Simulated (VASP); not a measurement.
A run of VASP 6.6.1:

INCAR

```
PREC = Accurate
ENCUT = 520
EDIFF = 1E-6
ISMEAR = 0
SIGMA = 0.1
LREAL = F
LASPH = T
NELM = 100
ALGO = Fast
ISIF = 2
LWAVE = F
LCHARG = T
GGA = PS
LELF = T
LVHAR = T
NBANDS = 25
```

Contents of KPOINTS:

```
regular mesh
0
Gamma
  10 10 10
```

Contents of POSCAR:

```
In2Pt
1.0
    0.0000000000      2.9800384600      2.9800384600
    3.2664184600      0.0000000000      2.9800384600
    3.2664184600      2.9800384600      0.0000000000
In Pt
2 1
Direct
    0.2500000000      0.2500000000      0.2500000000
    0.7500000000      0.7500000000      0.7500000000
    0.0000000000      0.0000000000      0.0000000000
```

Potentials or basis: VASP PAW PBE potentials, release 64 (In_d, Pt).

Command:

```bash
$ cat potpaw_PBE.64/In_d/POTCAR potpaw_PBE.64/Pt/POTCAR > POTCAR
$ mpirun -np 1 vasp_std > vasp.out
```

Hardware: 1 thread of Intel(R) Xeon(R) Platinum 8488C (Sapphire Rapids), with other jobs on the host.

**Question.** Estimate the wall time of this run.

**Answer.** Wall time 2.4 min on 1 thread of Intel(R) Xeon(R) Platinum 8488C (Sapphire Rapids) (shared host), peak memory 0.29 GiB. Counts: scf iterations 14, k points 102.
